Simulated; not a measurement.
SiO2:

```
CELL_PARAMETERS angstrom
4.23317 0.00000 0.00000
0.00000 4.23317 0.00000
0.00000 0.00000 2.69349
ATOMIC_POSITIONS crystal
Si 0.00000 0.00000 0.00000
Si 0.50000 0.50000 0.50000
O 0.80684 0.19316 0.50000
O 0.30684 0.30684 0.00000
O 0.19316 0.80684 0.50000
O 0.69316 0.69316 0.00000
```

The cell comes from a database or a generator and needn't be the stable form of this composition.

Base run:

```yaml
Program: an electronic-structure code
Functional: PBEsol
Potentials_or_basis: built-in PAW
Cutoff: "420 eV (not typed: the program's choice for these potentials)"
k_mesh: 6 × 6 × 10
Occupations: fermi-dirac, width 0.05 eV
Spin: no spin polarisation
```

Its results: band gap on the k mesh 4.98 eV, direct; pressure -6.7 GPa; largest force 0.041 eV/Å.

After a change of settings the same cell gave: band gap on the k mesh 5.18 eV, direct; pressure 5.0 GPa; largest force 0.023 eV/Å. Which change was it?
A. functional from PBEsol to BLYP
B. functional from PBEsol to revPBE
C. functional from PBEsol to LDA
D. functional from PBEsol to r2SCAN; cutoff from 420 eV (not typed: the program's choice for these potentials) to 500 eV (not typed: the program's choice for these potentials)

A.

BLYP binds less tightly than PBEsol, so the same cell stands under more pressure.

Caveats: the PAW data sets come from PBE, with cores solved anew for the run's functional, which leaves a small shift of forces and pressure; the density of states is complete only up to the lowest level of the last band computed.

Runs at the PBE level aren't shown here.

Timing: 6 timed runs behind this (inputs of 6 atoms) took 6.8 to 13 s of wall time each (median 8.5 s), on 2 threads of Intel Xeon Platinum 8488C (Sapphire Rapids). Launch command: `dft run input.yaml --threads 2 --pin off --max-ram 5632MiB --backend cpu --events-out ev --progress --plain --runs-dir out`. The hosts were shared with other jobs. The program was a development build.
